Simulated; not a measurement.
**Field gradients of HO from run to run**

Cell of run 1: an entry of the Crystallography Open Database (COD).

```cif
data_structure
_symmetry_space_group_name_H-M 'P 1'
_symmetry_Int_Tables_number 1
_cell_length_a 4.0600
_cell_length_b 4.0600
_cell_length_c 8.0000
_cell_angle_alpha 90.000
_cell_angle_beta 90.000
_cell_angle_gamma 90.000
_cell_volume 131.87
loop_
_atom_site_label
_atom_site_type_symbol
_atom_site_fract_x
_atom_site_fract_y
_atom_site_fract_z
_atom_site_occupancy
H1 H 0.95270 0.28380 0.13170 1
H2 H 0.21620 0.45270 0.38170 1
H3 H 0.04730 0.71620 0.63170 1
H4 H 0.78380 0.54730 0.88170 1
H5 H 0.45270 0.21620 0.61830 1
H6 H 0.71620 0.04730 0.36830 1
H7 H 0.54730 0.78380 0.11830 1
H8 H 0.28380 0.95270 0.86830 1
O9 O 0.07310 0.16700 0.22130 1
O10 O 0.33300 0.57310 0.47130 1
O11 O 0.92690 0.83300 0.72130 1
O12 O 0.66700 0.42690 0.97130 1
O13 O 0.57310 0.33300 0.52870 1
O14 O 0.83300 0.92690 0.27870 1
O15 O 0.42690 0.66700 0.02870 1
O16 O 0.16700 0.07310 0.77870 1
```

Atom numbers follow the list; atoms alike are taken as one site, whose name carries the number of the first.

Relaxed positions (PBE, cell held):

```
CELL_PARAMETERS angstrom
4.06000 0.00000 0.00000
0.00000 4.06000 0.00000
0.00000 0.00000 8.00000
ATOMIC_POSITIONS crystal
H 0.93145 0.30903 0.13131
H 0.19097 0.43145 0.38131
H 0.06855 0.69097 0.63131
H 0.80903 0.56855 0.88131
H 0.43145 0.19097 0.61869
H 0.69097 0.06855 0.36869
H 0.56855 0.80903 0.11869
H 0.30903 0.93145 0.86869
O 0.05302 0.18909 0.22237
O 0.31091 0.55302 0.47237
O 0.94698 0.81091 0.72237
O 0.68909 0.44698 0.97237
O 0.55302 0.31091 0.52763
O 0.81091 0.94698 0.27763
O 0.44698 0.68909 0.02763
O 0.18909 0.05302 0.77763
```

All runs are DFT with the program (plane waves and PAW, scalar-relativistic unless spin–orbit coupling is named, Γ-centred meshes, Fermi–Dirac smearing where given) in this cell.

Run 1: PBE, gradients read without the response of the cores, atoms as given; 420 eV, 8×8×4 k-points, smearing 0.05 eV.
Run 2: PBE, gradients read without the response of the cores, atoms relaxed; 420 eV, 8×8×4 k-points, smearing 0.05 eV.
Run 3: r2SCAN, gradients read without the response of the cores, at the relaxed atoms; 500 eV, 8×8×4 k-points, smearing 0.05 eV.

(1) What does each run give, and what moves the gradients most?

Results:

(1) 

```json
{"run": "1", "H V_zz (η)": "3.23 (0.21)", "O V_zz (η)": "27.8 (0.75)"}
{"run": "2", "H V_zz (η)": "2.70 (0.23)", "O V_zz (η)": "27.9 (0.72)"}
{"run": "3", "H V_zz (η)": "2.59 (0.25)", "O V_zz (η)": "28.6 (0.72)"}
```

V_zz in 10²¹ V/m². Against run 1, the gradient tensors on these sites move by at most 1.30 in run 2 (O), 1.50 in run 3 (O). Taken one at a time, the positions of the atoms (as given or relaxed) move the tensors on these sites by up to 1.30 (largest principal value of the change, on O), the functional (r2SCAN with its higher cutoff) by 0.79 (O).

In runs 1, 3 the atoms aren't at the calculated equilibrium (largest force 0.39, 0.44 eV/Å).

Timing: 3 timed runs behind this (inputs of 16 atoms) took 19 to 45 s of wall time each, on one thread of Intel Xeon Platinum 8375C (Ice Lake). Launch command: `dft run input.yaml --threads 1 --pin off --max-ram 3072MiB --backend cpu --events-out ev --progress --plain --runs-dir out`. The hosts were shared with other jobs. The program was a development build.
